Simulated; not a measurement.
Input and command of a calculation (plane waves; scalar-relativistic PAW potentials unless the input names others):

```yaml
crystal:
  lattice:
    - [4.334979, -0.608164, 0.49293]
    - [-0.621172, 5.110378, -0.547595]
    - [0.556741, -0.575806, 5.554332]
  atoms:
    - { symbol: Cu, position: [0.7131535993, 0.2923601975, 0.5000864293] }
    - { symbol: Cu, position: [0.513151708, 0.0923563852, 0.9000840089] }
    - { symbol: Cu, position: [0.5131499006, 0.5923557935, 0.9000856391] }
    - { symbol: Cu, position: [0.3131523964, 0.3923566599, 0.3000841935] }
    - { symbol: Cu, position: [0.113153799, 0.6923583612, 0.7000845375] }
    - { symbol: Cu, position: [0.3131513333, 0.8923575109, 0.3000859693] }
    - { symbol: Cu, position: [0.9131501184, 0.9923539761, 0.1000837381] }
    - { symbol: Cu, position: [0.7131525193, 0.7923585794, 0.5000868075] }
    - { symbol: Cu, position: [0.11315203, 0.1923577862, 0.7000861415] }
    - { symbol: Cu, position: [0.9131512016, 0.492355583, 0.1000833681] }
basis:
  ecutwfc: 420
kpoints:
  mp_grid: { grid: [6, 6, 6] }
hamiltonian:
  xc: pbe
scf:
  occupations: { method: gaussian, width: 0.1 }
  max_iter: "yes please"
output:
  forces: true
  eigenvalues: true
  stress: true
```

```bash
dft run input.yaml --threads 2 --pin off --max-ram 5120MiB --backend cpu --events-out ev --progress --plain --runs-dir out
```

What will the program do with this input?

The program refuses it, because of a value of the wrong type (scf.max_iter: not typed → "yes please"). Without that key it is accepted.

Abridged log:
```
Error: YAML parse error: error: line 25 column 13: invalid u64
  --> <input>:25:13
   |
23 | scf:
24 |   occupations: { method: gaussian, width: 0.1 }
25 |   max_iter: "yes please"
   |             ^ invalid u64
26 | output:
27 |   forces: true
   |
```